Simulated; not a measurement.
KMnF3:

```
CELL_PARAMETERS angstrom
4.18930 0.00000 0.00000
0.00000 4.18930 0.00000
0.00000 0.00000 4.18930
ATOMIC_POSITIONS crystal
Mn 0.00000 0.00000 0.00000
K 0.50000 0.50000 0.50000
F 0.00000 0.00000 0.50000
F 0.00000 0.50000 0.00000
F 0.50000 0.00000 0.00000
```

Base run:

* Program: an electronic-structure code
* Functional: PBEsol
* Potentials or basis: built-in PAW
* Cutoff: 420 eV (not typed: the program's choice for these potentials)
* k mesh: 5 × 5 × 5
* Occupations: fermi-dirac, width 0.05 eV
* Spin: collinear spin, ferromagnetic start
* Starting moments: [8.0, 0.0, 0.0, 0.0, 0.0] μB
* Fixed moment: 8 μB

Its results: pressure 24.1 GPa; site moments Mn +4.23; K +0.16; F +0.62 μB.

**Question.** After a change of settings the same cell gave: pressure -10.0 GPa; site moments Mn +1.73; K -0.00; F +0.01 μB. Which change was it?
A. fixed moment from 8 μB to 4 μB; moments at the start from [8.0, 0.0, 0.0, 0.0, 0.0] to [4.0, 0.0, 0.0, 0.0, 0.0]
B. fixed moment from 8 μB to 2 μB; moments at the start from [8.0, 0.0, 0.0, 0.0, 0.0] to [2.0, 0.0, 0.0, 0.0, 0.0]
C. fixed moment from 8 μB to 1 μB; moments at the start from [8.0, 0.0, 0.0, 0.0, 0.0] to [1.0, 0.0, 0.0, 0.0, 0.0]
D. fixed moment from 8 μB to 6 μB; moments at the start from [8.0, 0.0, 0.0, 0.0, 0.0] to [6.0, 0.0, 0.0, 0.0, 0.0]

**Answer.** B.

Caveats: the total moment is fixed, so each spin has its own Fermi level; a cell with one magnetic atom can't hold antiferromagnetic order, which such compounds often take; the PAW data sets come from PBE, with cores solved anew for the run's functional, which leaves a small shift of forces and pressure; the thresholds are loose for stress.

Run times: 7 timed runs behind this (PBEsol single point; inputs of 5 atoms) took 4.5 to 7.9 s of wall time each (median 6.3 s), on one thread of Intel Xeon at 2.3 GHz. Launch command: `dft run input.yaml --threads 1 --pin off --max-ram 3584MiB --backend cpu --events-out ev --progress --plain --runs-dir out`. The hosts were shared with other jobs. The program was a development build.
